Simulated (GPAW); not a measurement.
# SiNi3 (Pm-3m) in GPAW: a series of runs

Runs on SiNi3. Level: PBEsol. Tasks: relaxation of cell and atoms.

All numbers are computed with GPAW 26.7.0; they aren't measurements. Logs are shortened: lines on timing, memory, paths and dates and some standing lists are left out, and cuts for length are marked. The log counts tension as positive stress, the text compression.

## 1. Starting point

Symmetry: Pm-3m, No. 221, cubic system. The conventional cell has a = 3.542 Å, b = 3.542 Å, c = 3.542 Å, α = 90.00°, β = 90.00°, γ = 90.00°. Ni (site symmetry 4/mmm) is surrounded by 8 Ni at 2.50 Å and 4 Si at 2.50 Å. Around Si (site symmetry m-3m) lie 12 Ni at 2.50 Å.

## 2. Relaxation of cell and atoms, PBEsol, collinear spin, ferromagnetic start, target pressure 10 GPa, at which the enthalpy is minimised

The input, run.py:

```python
from ase import Atoms
from ase.filters import FrechetCellFilter
from ase.io import write
from ase.optimize import BFGS
from ase.units import GPa
from gpaw import GPAW, PW, setup_paths

setup_paths.insert(0, '.')

atoms = Atoms(['Ni', 'Ni', 'Ni', 'Si'],
              cell=[[3.542, 0.0, 0.0],
                    [0.0, 3.542, 0.0],
                    [0.0, 0.0, 3.542]],
              scaled_positions=[[0.5, 0.5, 0.0],
                                [0.5, 0.0, 0.5],
                                [0.0, 0.5, 0.5],
                                [0.0, 0.0, 0.0]],
              pbc=True)
atoms.set_initial_magnetic_moments([1.0, 1.0, 1.0, 0.0])

calc = GPAW(mode=PW(600),
            xc='PBEsol',
            kpts={'size': (6, 6, 6), 'gamma': True},
            occupations={'name': 'fermi-dirac', 'width': 0.05},
            nbands=45,
            convergence={'density': 1e-05, 'forces': 0.0001},
            maxiter=150,
            txt='gpaw.txt')
atoms.calc = calc
opt = BFGS(FrechetCellFilter(atoms, scalar_pressure=10 * GPa), trajectory='relax.traj', logfile='-')
done = opt.run(fmax=0.02, steps=60)
calc.write('gs.gpw')
write('result.traj', atoms)
print('Converged:', done)
print('Cell:', atoms.cell.cellpar().round(4))
print('Volume:', round(atoms.get_volume(), 4))
print(atoms.get_scaled_positions().round(5))
```

Potentials or basis: PAW data sets generated in the run's folder for this functional, pw.

Run with:

```
$ gpaw-setup -f PBEsol Ni Si
$ OMP_NUM_THREADS=1 python run.py
```

gpaw.txt:

```text
__  _  _
 | _ |_)|_||  |
 |__||  | ||/\| - 26.7.0

Input parameters:
  mode=PW(ecut=600.0),
  convergence={'density': 1e-05, 'forces': 0.0001},
  kpts=MonkhorstPack(size=(6, 6, 6), gamma=True),
  maxiter=150,
  nbands=45,
  occupations=Occupations(name='fermi-dirac', width=0.05),
  xc=XC(name='PBEsol')

Diagonalizing LCAO Hamiltonian
Converting LCAO to pw mode
   .--------.
  /|        |
 * |        |
 |Ni        |
 | .-Ni-----.
 |/    Ni  /
 Si-------*

Atoms  # Å, Bohr magnetons
|   | symbol |        x |        y |        z |    initial magnetic moments |
|---|--------|----------|----------|----------|-----------------------------|
| 0 |     Ni | 1.771000 | 1.771000 | 0.000000 | ( 0.0000,  0.0000,  1.0000) |
| 1 |     Ni | 1.771000 | 0.000000 | 1.771000 | ( 0.0000,  0.0000,  1.0000) |
| 2 |     Ni | 0.000000 | 1.771000 | 1.771000 | ( 0.0000,  0.0000,  1.0000) |
| 3 |     Si | 0.000000 | 0.000000 | 0.000000 | ( 0.0000,  0.0000,  0.0000) |

Unit cell  # Å
| periodic |        x |        y |        z |  lengths |    angles |
|----------|----------|----------|----------|----------|-----------|
|      yes | 3.542000 | 0.000000 | 0.000000 | 3.542000 | 90.000000 |
|      yes | 0.000000 | 3.542000 | 0.000000 | 3.542000 | 90.000000 |
|      yes | 0.000000 | 0.000000 | 3.542000 | 3.542000 | 90.000000 |

Number of symmetries: 48
Symmetry operations  # r_c * U_cc + t_c -> r_c
|    | kind |            matrix            |
|----|------|------------------------------|
|  0 |  E   |  1, 0, 0,  0, 1, 0,  0, 0, 1 |
|  1 |  σ   |  1, 0, 0,  0, 1, 0,  0, 0,-1 |
|  2 |  σ   |  1, 0, 0,  0, 0, 1,  0, 1, 0 |
|  3 |  C4  |  1, 0, 0,  0, 0, 1,  0,-1, 0 |
|  4 |  C4  |  1, 0, 0,  0, 0,-1,  0, 1, 0 |
|  5 |  σ   |  1, 0, 0,  0, 0,-1,  0,-1, 0 |
|  6 |  σ   |  1, 0, 0,  0,-1, 0,  0, 0, 1 |
|  7 |  C2  |  1, 0, 0,  0,-1, 0,  0, 0,-1 |
|  8 |  σ   |  0, 1, 0,  1, 0, 0,  0, 0, 1 |
|  9 |  C2  |  0, 1, 0,  1, 0, 0,  0, 0,-1 |
| 10 |  C3  |  0, 1, 0,  0, 0, 1,  1, 0, 0 |
| 11 |  S6  |  0, 1, 0,  0, 0, 1, -1, 0, 0 |
| 12 |  S6  |  0, 1, 0,  0, 0,-1,  1, 0, 0 |
| 13 |  C3  |  0, 1, 0,  0, 0,-1, -1, 0, 0 |
[... 241 lines left out ...]
Stress tensor  # eV/Ang^3
|        x |        y |        z |
|----------|----------|----------|
| 0.074646 | 0.000000 | 0.000000 |
| 0.000000 | 0.074646 | 0.000000 |
| 0.000000 | 0.000000 | 0.074646 |

Forces  # eV/Ang
|        x |        y |       z |
|----------|----------|---------|
| -0.00000 | -0.00000 | 0.00000 |  # Ni   0
|  0.00000 |  0.00000 | 0.00000 |  # Ni   1
|  0.00000 |  0.00000 | 0.00000 |  # Ni   2
|  0.00000 |  0.00000 | 0.00000 |  # Si   3

Interpolating wave functions to new cell

        Ni
            Ni
             Ni
       Si

Atoms  # Å, Bohr magnetons
|   | symbol |         x |         y |        z |    initial magnetic moments |
|---|--------|-----------|-----------|----------|-----------------------------|
| 0 |     Ni |  1.761395 |  1.761395 | 0.000000 | ( 0.0000,  0.0000,  0.0000) |
| 1 |     Ni |  1.761395 | -0.000000 | 1.761395 | ( 0.0000,  0.0000,  0.0000) |
| 2 |     Ni | -0.000000 |  1.761395 | 1.761395 | ( 0.0000,  0.0000,  0.0000) |
| 3 |     Si |  0.000000 |  0.000000 | 0.000000 | ( 0.0000,  0.0000,  0.0000) |

Unit cell  # Å
| periodic |         x |         y |        z |  lengths |    angles |
|----------|-----------|-----------|----------|----------|-----------|
|      yes |  3.522791 | -0.000000 | 0.000000 | 3.522791 | 90.000000 |
|      yes | -0.000000 |  3.522791 | 0.000000 | 3.522791 | 90.000000 |
|      yes |  0.000000 |  0.000000 | 3.522791 | 3.522791 | 90.000000 |

Number of symmetries: 48
Symmetry operations  # r_c * U_cc + t_c -> r_c
|    | kind |            matrix            |
|----|------|------------------------------|
|  0 |  E   |  1, 0, 0,  0, 1, 0,  0, 0, 1 |
|  1 |  σ   |  1, 0, 0,  0, 1, 0,  0, 0,-1 |
|  2 |  σ   |  1, 0, 0,  0, 0, 1,  0, 1, 0 |
|  3 |  C4  |  1, 0, 0,  0, 0, 1,  0,-1, 0 |
|  4 |  C4  |  1, 0, 0,  0, 0,-1,  0, 1, 0 |
|  5 |  σ   |  1, 0, 0,  0, 0,-1,  0,-1, 0 |
[... 18 lines left out ...]
| 1 |     Ni |  1.710167 | -0.000000 | 1.710167 | ( 0.0000,  0.0000, -0.0000) |
| 2 |     Ni | -0.000000 |  1.710167 | 1.710167 | ( 0.0000,  0.0000, -0.0000) |
| 3 |     Si |  0.000000 | -0.000000 | 0.000000 | ( 0.0000,  0.0000,  0.0000) |

Unit cell  # Å
| periodic |         x |         y |         z |  lengths |    angles |
|----------|-----------|-----------|-----------|----------|-----------|
|      yes |  3.420334 | -0.000000 | -0.000000 | 3.420334 | 90.000000 |
|      yes | -0.000000 |  3.420334 |  0.000000 | 3.420334 | 90.000000 |
|      yes |  0.000000 |  0.000000 |  3.420334 | 3.420334 | 90.000000 |

Number of symmetries: 48
Symmetry operations  # r_c * U_cc + t_c -> r_c
|    | kind |            matrix            |
|----|------|------------------------------|
|  0 |  E   |  1, 0, 0,  0, 1, 0,  0, 0, 1 |
|  1 |  σ   |  1, 0, 0,  0, 1, 0,  0, 0,-1 |
|  2 |  σ   |  1, 0, 0,  0, 0, 1,  0, 1, 0 |
|  3 |  C4  |  1, 0, 0,  0, 0, 1,  0,-1, 0 |
|  4 |  C4  |  1, 0, 0,  0, 0,-1,  0, 1, 0 |
|  5 |  σ   |  1, 0, 0,  0, 0,-1,  0,-1, 0 |
|  6 |  σ   |  1, 0, 0,  0,-1, 0,  0, 0, 1 |
|  7 |  C2  |  1, 0, 0,  0,-1, 0,  0, 0,-1 |
|  8 |  σ   |  0, 1, 0,  1, 0, 0,  0, 0, 1 |
|  9 |  C2  |  0, 1, 0,  1, 0, 0,  0, 0,-1 |
| 10 |  C3  |  0, 1, 0,  0, 0, 1,  1, 0, 0 |
| 11 |  S6  |  0, 1, 0,  0, 0, 1, -1, 0, 0 |
| 12 |  S6  |  0, 1, 0,  0, 0,-1,  1, 0, 0 |
| 13 |  C3  |  0, 1, 0,  0, 0,-1, -1, 0, 0 |
[... 230 lines left out ...]
|         31 |        21.695 |     0.000 |        21.695 |     0.000 |
|         32 |        21.695 |     0.000 |        21.695 |     0.000 |
|        ... |               |           |               |           |
|         44 |        37.299 |     0.000 |        37.299 |     0.000 |

No gap
No difference between direct/indirect transitions

Stress tensor  # eV/Ang^3
|         x |         y |         z |
|-----------|-----------|-----------|
| -0.081559 | -0.000000 |  0.000000 |
| -0.000000 | -0.081559 |  0.000000 |
|  0.000000 |  0.000000 | -0.081559 |

Forces  # eV/Ang
|       x |        y |        z |
|---------|----------|----------|
| 0.00000 |  0.00000 |  0.00000 |  # Ni   0
| 0.00000 |  0.00000 | -0.00000 |  # Ni   1
| 0.00000 |  0.00000 |  0.00000 |  # Ni   2
| 0.00000 | -0.00000 |  0.00000 |  # Si   3

Interpolating wave functions to new cell

        Ni
            Ni
             Ni
       Si

Atoms  # Å, Bohr magnetons
|   | symbol |         x |         y |         z |    initial magnetic moments |
|---|--------|-----------|-----------|-----------|-----------------------------|
| 0 |     Ni |  1.716723 |  1.716723 |  0.000000 | ( 0.0000,  0.0000, -0.0000) |
| 1 |     Ni |  1.716723 | -0.000000 |  1.716723 | ( 0.0000,  0.0000, -0.0000) |
| 2 |     Ni | -0.000000 |  1.716723 |  1.716723 | ( 0.0000,  0.0000, -0.0000) |
| 3 |     Si |  0.000000 | -0.000000 | -0.000000 | ( 0.0000,  0.0000,  0.0000) |

Unit cell  # Å
| periodic |         x |         y |         z |  lengths |    angles |
|----------|-----------|-----------|-----------|----------|-----------|
|      yes |  3.433446 | -0.000000 | -0.000000 | 3.433446 | 90.000000 |
|      yes | -0.000000 |  3.433446 | -0.000000 | 3.433446 | 90.000000 |
|      yes |  0.000000 |  0.000000 |  3.433446 | 3.433446 | 90.000000 |

Number of symmetries: 48
Symmetry operations  # r_c * U_cc + t_c -> r_c
|    | kind |            matrix            |
|----|------|------------------------------|
|  0 |  E   |  1, 0, 0,  0, 1, 0,  0, 0, 1 |
|  1 |  σ   |  1, 0, 0,  0, 1, 0,  0, 0,-1 |
|  2 |  σ   |  1, 0, 0,  0, 0, 1,  0, 1, 0 |
|  3 |  C4  |  1, 0, 0,  0, 0, 1,  0,-1, 0 |
|  4 |  C4  |  1, 0, 0,  0, 0,-1,  0, 1, 0 |
|  5 |  σ   |  1, 0, 0,  0, 0,-1,  0,-1, 0 |
|  6 |  σ   |  1, 0, 0,  0,-1, 0,  0, 0, 1 |
|  7 |  C2  |  1, 0, 0,  0,-1, 0,  0, 0,-1 |
|  8 |  σ   |  0, 1, 0,  1, 0, 0,  0, 0, 1 |
|  9 |  C2  |  0, 1, 0,  1, 0, 0,  0, 0,-1 |
| 10 |  C3  |  0, 1, 0,  0, 0, 1,  1, 0, 0 |
| 11 |  S6  |  0, 1, 0,  0, 0, 1, -1, 0, 0 |
| 12 |  S6  |  0, 1, 0,  0, 0,-1,  1, 0, 0 |
| 13 |  C3  |  0, 1, 0,  0, 0,-1, -1, 0, 0 |
[... 229 lines left out ...]
|         31 |        21.434 |     0.000 |        21.434 |     0.000 |
|         32 |        21.434 |     0.000 |        21.434 |     0.000 |
|        ... |               |           |               |           |
|         44 |        36.932 |     0.000 |        36.932 |     0.000 |

No gap
No difference between direct/indirect transitions

Stress tensor  # eV/Ang^3
|         x |         y |         z |
|-----------|-----------|-----------|
| -0.060509 | -0.000000 |  0.000000 |
| -0.000000 | -0.060509 |  0.000000 |
|  0.000000 |  0.000000 | -0.060509 |

Forces  # eV/Ang
|       x |        y |        z |
|---------|----------|----------|
| 0.00000 | -0.00000 | -0.00000 |  # Ni   0
| 0.00000 |  0.00000 |  0.00000 |  # Ni   1
| 0.00000 | -0.00000 | -0.00000 |  # Ni   2
| 0.00000 |  0.00000 |  0.00000 |  # Si   3

# Writing to gs.gpw (mode='')
```

It took 3.5 min on 1 thread of Arm Neoverse V1, shared host; peak memory 0.29 GiB.

What came out:

| Item | Value |
| --- | --- |
| Free energy | -31.6054 eV |
| Relaxed volume | 10.12 Å³/atom |
| Relaxed cell | a = 3.433 Å, b = 3.433 Å, c = 3.433 Å, α = 90.00°, β = 90.00°, γ = 90.00° |
| Space group after relaxing (to 0.05 Å) | Pm-3m (No. 221) |
| Energy change on relaxing (the enthalpy is what falls) | -13.0 meV/atom |
| Ionic steps | 4 |
| Pressure after relaxing | 9.7 GPa |
| Band gap on the k mesh | none (metal or under the smearing width) |
| Net moment | 0.00 μB per cell |

The path:
```
step  energy change (eV)  largest force (eV/Å)  pressure (GPa)  volume (Å³)
   1              0.0000                0.0000          -11.96        44.44
   2             -0.0469                0.0000           -8.85        43.72
   3             -0.0190                0.0000           13.07        40.01
   4             -0.0518                0.0000            9.69        40.48
```

Final structure:
```xyz
4
Lattice="3.4334 0.0000 0.0000 0.0000 3.4334 0.0000 0.0000 0.0000 3.4334" Properties=species:S:1:pos:R:3 pbc="T T T"
Ni    1.7167    1.7167    0.0000
Ni    1.7167    0.0000    1.7167
Ni    0.0000    1.7167    1.7167
Si    0.0000    0.0000    0.0000
```

Levels at points of the mesh, in eV from the Fermi level:
Spin up:
| k point | band 23 | band 24 | band 25 | band 26 | band 27 | band 28 | band 29 | band 30 |
| --- | --- | --- | --- | --- | --- | --- | --- | --- |
| (0.00, 0.00, 0.00) | -0.71 | -0.71 | -0.34 | 0.02 | 0.02 | 0.02 | 5.41 | 6.63 |
| (0.50, 0.00, 0.00) | -1.49 | -1.32 | -0.63 | 0.02 | 3.85 | 3.85 | 5.28 | 5.28 |
| (0.50, 0.50, 0.00) | -1.65 | -1.26 | -1.18 | -1.11 | 0.71 | 0.71 | 6.04 | 6.52 |
| (0.50, 0.50, 0.50) | -1.42 | -1.42 | -0.80 | -0.25 | -0.25 | -0.25 | 1.52 | 4.28 |
Spin down:
```tsv
k point	band 24	band 25	band 26	band 27	band 28	band 29
(0.00, 0.00, 0.00)	-0.71	-0.34	0.02	0.02	0.02	5.41
(0.50, 0.00, 0.00)	-1.32	-0.63	0.02	3.85	3.85	5.28
(0.50, 0.50, 0.00)	-1.26	-1.18	-1.11	0.71	0.71	6.04
(0.50, 0.50, 0.50)	-1.42	-0.80	-0.25	-0.25	-0.25	1.52
```

Caveat: each step starts from the last one's moments, so a moment once lost doesn't come back; the stock nickel data set gives pressures a few GPa off other programs; the real-space grid changes only in steps as the cell moves.

## 3. Relaxation of cell and atoms, PBEsol, collinear spin, ferromagnetic start, target pressure 20 GPa, at which the enthalpy is minimised

Edit run.py of step 2 so:

```diff
@@ -29,3 +29,3 @@
 atoms.calc = calc
-opt = BFGS(FrechetCellFilter(atoms, scalar_pressure=10 * GPa), trajectory='relax.traj', logfile='-')
+opt = BFGS(FrechetCellFilter(atoms, scalar_pressure=20 * GPa), trajectory='relax.traj', logfile='-')
 done = opt.run(fmax=0.02, steps=60)
```

Potentials or basis: PAW data sets generated in the run's folder for this functional, pw.

Run with:

```
$ gpaw-setup -f PBEsol Ni Si
$ OMP_NUM_THREADS=1 python run.py
```

Wall time 4 min (1 thread of Arm Neoverse V1, shared host); peak memory 0.33 GiB.

Results (log left out):

| Item | Value |
| --- | --- |
| Free energy | -31.4834 eV |
| Relaxed volume | 9.79 Å³/atom |
| Relaxed cell | a = 3.396 Å, b = 3.396 Å, c = 3.396 Å, α = 90.00°, β = 90.00°, γ = 90.00° |
| Space group after relaxing (to 0.05 Å) | Pm-3m (No. 221) |
| Energy change on relaxing (the enthalpy is what falls) | +17.5 meV/atom |
| Ionic steps | 5 |
| Pressure after relaxing | 20.0 GPa |
| Band gap on the k mesh | none (metal or under the smearing width) |
| Net moment | 0.00 μB per cell |

Step by step:
```
step  energy change (eV)  largest force (eV/Å)  pressure (GPa)  volume (Å³)
   1              0.0000                0.0000          -11.96        44.44
   2             -0.0632                0.0000           -7.34        43.39
   3              0.1683                0.0000           26.08        38.46
   4              0.0593                0.0000           19.26        39.23
   5              0.0699                0.0000           19.98        39.15
```

Final structure:
```xyz
4
Lattice="3.3955 0.0000 0.0000 0.0000 3.3955 0.0000 0.0000 0.0000 3.3955" Properties=species:S:1:pos:R:3 pbc="T T T"
Ni    1.6978    1.6978    0.0000
Ni    1.6978    0.0000    1.6978
Ni    0.0000    1.6978    1.6978
Si    0.0000    0.0000    0.0000
```

Levels at points of the mesh, in eV from the Fermi level:
Spin up:
| k point | band 22 | band 23 | band 24 | band 25 | band 26 | band 27 | band 28 | band 29 | band 30 | band 31 |
| --- | --- | --- | --- | --- | --- | --- | --- | --- | --- | --- |
| (0.00, 0.00, 0.00) | -1.19 | -0.75 | -0.75 | -0.36 | 0.03 | 0.03 | 0.03 | 5.75 | 6.80 | 6.80 |
| (0.50, 0.00, 0.00) | -1.59 | -1.57 | -1.39 | -0.67 | 0.03 | 3.99 | 3.99 | 5.37 | 5.37 | 5.75 |
| (0.50, 0.50, 0.00) | -1.74 | -1.74 | -1.32 | -1.24 | -1.16 | 0.75 | 0.75 | 6.26 | 6.69 | 7.93 |
| (0.50, 0.50, 0.50) | -1.75 | -1.49 | -1.49 | -0.88 | -0.26 | -0.26 | -0.26 | 1.69 | 4.44 | 4.44 |
Spin down:
| k point | band 23 | band 24 | band 25 | band 26 | band 27 | band 28 | band 29 | band 30 |
| --- | --- | --- | --- | --- | --- | --- | --- | --- |
| (0.00, 0.00, 0.00) | -0.75 | -0.75 | -0.36 | 0.03 | 0.03 | 0.03 | 5.75 | 6.80 |
| (0.50, 0.00, 0.00) | -1.57 | -1.39 | -0.67 | 0.03 | 3.99 | 3.99 | 5.37 | 5.37 |
| (0.50, 0.50, 0.00) | -1.74 | -1.32 | -1.24 | -1.16 | 0.75 | 0.75 | 6.26 | 6.69 |
| (0.50, 0.50, 0.50) | -1.49 | -1.49 | -0.88 | -0.26 | -0.26 | -0.26 | 1.69 | 4.44 |

Caveat: each step starts from the last one's moments, so a moment once lost doesn't come back; the stock nickel data set gives pressures a few GPa off other programs; the real-space grid changes only in steps as the cell moves.

## 4. Relaxation of cell and atoms, PBEsol, collinear spin, ferromagnetic start, target pressure 30 GPa, at which the enthalpy is minimised

Edit run.py of step 3 so:

```diff
@@ -29,3 +29,3 @@
 atoms.calc = calc
-opt = BFGS(FrechetCellFilter(atoms, scalar_pressure=20 * GPa), trajectory='relax.traj', logfile='-')
+opt = BFGS(FrechetCellFilter(atoms, scalar_pressure=30 * GPa), trajectory='relax.traj', logfile='-')
 done = opt.run(fmax=0.02, steps=60)
```

Run with:

```
$ gpaw-setup -f PBEsol Ni Si
$ OMP_NUM_THREADS=1 python run.py
```

Run time: 4.1 min. Hardware: 1 thread of Arm Neoverse V1, shared host; peak memory 0.33 GiB.

The run converged. Its results:

```
Free energy                                            : -31.3138 eV
Relaxed volume                                         : 9.51 Å³/atom
Relaxed cell                                           : a = 3.364 Å, b = 3.364 Å, c = 3.364 Å, α = 90.00°, β = 90.00°, γ = 90.00°
Space group after relaxing (to 0.05 Å)                 : Pm-3m (No. 221)
Energy change on relaxing (the enthalpy is what falls) : +59.8 meV/atom
Ionic steps                                            : 5
Pressure after relaxing                                : 30.0 GPa
Band gap on the k mesh                                 : none (metal or under the smearing width)
Net moment                                             : 0.00 μB per cell
```

Step by step:
```csv
step,energy change (eV),largest force (eV/Å),pressure (GPa),volume (Å³)
1,0.0000,0.0000,-11.96,44.44
2,-0.0763,0.0000,-5.79,43.07
3,0.4425,0.0000,39.80,37.12
4,0.2148,0.0000,28.66,38.19
5,0.2393,0.0000,29.96,38.06
```

Final structure:
```yaml
crystal:
  lattice:
    - [3.36368, 0.00000, 0.00000]
    - [0.00000, 3.36368, 0.00000]
    - [0.00000, 0.00000, 3.36368]
  atoms:
    - { symbol: Ni, position: [0.50000, 0.50000, 0.00000] }
    - { symbol: Ni, position: [0.50000, 0.00000, 0.50000] }
    - { symbol: Ni, position: [0.00000, 0.50000, 0.50000] }
    - { symbol: Si, position: [0.00000, 0.00000, 0.00000] }
```

Levels at points of the mesh, in eV from the Fermi level:
Spin up:
```csv
k point,band 24,band 25,band 26,band 27,band 28,band 29
"(0.00, 0.00, 0.00)",-0.78,-0.37,0.03,0.03,0.03,6.04
"(0.50, 0.00, 0.00)",-1.45,-0.70,0.03,4.11,4.11,5.44
"(0.50, 0.50, 0.00)",-1.37,-1.30,-1.21,0.78,0.78,6.46
"(0.50, 0.50, 0.50)",-1.55,-0.94,-0.27,-0.27,-0.27,1.84
```
Spin down:
| k point | band 23 | band 24 | band 25 | band 26 | band 27 | band 28 | band 29 | band 30 |
| --- | --- | --- | --- | --- | --- | --- | --- | --- |
| (0.00, 0.00, 0.00) | -0.78 | -0.78 | -0.37 | 0.03 | 0.03 | 0.03 | 6.04 | 6.94 |
| (0.50, 0.00, 0.00) | -1.65 | -1.45 | -0.70 | 0.03 | 4.11 | 4.11 | 5.44 | 5.44 |
| (0.50, 0.50, 0.00) | -1.81 | -1.37 | -1.30 | -1.21 | 0.78 | 0.78 | 6.46 | 6.84 |
| (0.50, 0.50, 0.50) | -1.55 | -1.55 | -0.94 | -0.27 | -0.27 | -0.27 | 1.84 | 4.58 |

Caveat: each step starts from the last one's moments, so a moment once lost doesn't come back; the stock nickel data set gives pressures a few GPa off other programs; the real-space grid changes only in steps as the cell moves.

## 5. Summary

| cell | target pressure | gap on the mesh (eV) | pressure (GPa) | moment (μB) |
| --- | --- | --- | --- | --- |
| relaxed to 10 GPa | 10 GPa | none | 9.7 | 0.00 |
| relaxed to 20 GPa | 20 GPa | none | 20.0 | 0.00 |
| relaxed to 30 GPa | 30 GPa | none | 30.0 | 0.00 |

Alike in all rows: task relaxation of cell and atoms; level PBEsol; potentials or basis PAW data sets generated in the run's folder for this functional, pw; spin collinear, ferromagnetic start; k mesh 6 × 6 × 6; cutoff (eV) 600; smearing fermi-dirac 0.05 eV.

Caveats: each step starts from the last one's moments, so a moment once lost doesn't come back; the stock nickel data set gives pressures a few GPa off other programs; the real-space grid changes only in steps as the cell moves.

Total energies depend on the potentials used, so only differences within one code and one set of settings carry meaning.
